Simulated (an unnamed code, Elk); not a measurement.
MoP: levels with and without spin–orbit coupling

```yaml
crystal:
  lattice:
    - [3.22300, 0.00000, 0.00000]
    - [-1.61150, 2.79120, 0.00000]
    - [0.00000, 0.00000, 3.19100]
  atoms:
    - { symbol: Mo, position: [0.00000, 0.00000, 0.00000] }
    - { symbol: P, position: [0.33333, 0.66667, 0.50000] }
```

Atoms are numbered in the order listed.

The cell is COD entry 1539074, as deposited and not checked against the literature; nothing was relaxed.

Spin polarisation is left out, and whether a magnetic state lies lower isn't shown here.

Levels of theory: DFT, PBE, all-electron APW+lo, Dirac cores, scalar-relativistic bands (Elk 11.2.3 with local patches); DFT, PBE, all-electron APW+lo, Dirac cores, scalar-relativistic bands with second-variational spin-orbit coupling (Elk 11.2.3 with local patches).

The runs use a Γ-centred 12×12×10 k mesh, Fermi–Dirac smearing of 0.0272 eV, R·Kmax = 8 on the mean sphere radius, lmax = 10, no spin polarisation; Elk's stock basis has no local orbital for empty d or f shells, so empty levels can lie too high; the unnamed code's LAPW agrees with Elk's plain run of this crystal in finding no gap (where the two part, Elk's levels and gaps are left out).

Levels between -4 and 3 eV, each run counted from its own valence-band top where it has a gap, else its Fermi level. Scalar levels are listed once for both spins; with the coupling every spinor state is counted. Levels near the edges of the range can cross them.

**Question.** At Γ (0.000, 0.000, 0.000) the scalar-relativistic levels are -3.35 (×2), -0.78, 0.26 (×2). What are they with spin–orbit coupling?

**Answer.** -3.39 (×2), -3.32 (×2), -0.78 (×2), 0.21 (×2), 0.31 (×2).

**Question.** At K (0.333, 0.333, 0.000) the scalar-relativistic levels are -3.81, -1.53, -0.10, 0.64, 0.80. What are they with spin–orbit coupling?

**Answer.** -3.84, -3.80, -1.58, -1.50, -0.18, -0.03, 0.63, 0.65, 0.72, 0.87.

**Question.** At M (0.500, 0.000, 0.000) the scalar-relativistic levels are -3.99, -3.77, -1.34, -0.43, 1.69, 2.33. What are they with spin–orbit coupling?

**Answer.** -3.77 (×2), -1.34 (×2), -0.43 (×2), 1.68 (×2), 2.33 (×2).

Wall-clock times with 2 atoms in the input: unnamed code, 47 s on one thread of Intel Xeon Platinum 8488C (Sapphire Rapids). The times give a sense of scale. Some hosts were shared, and the unnamed code was a development build.
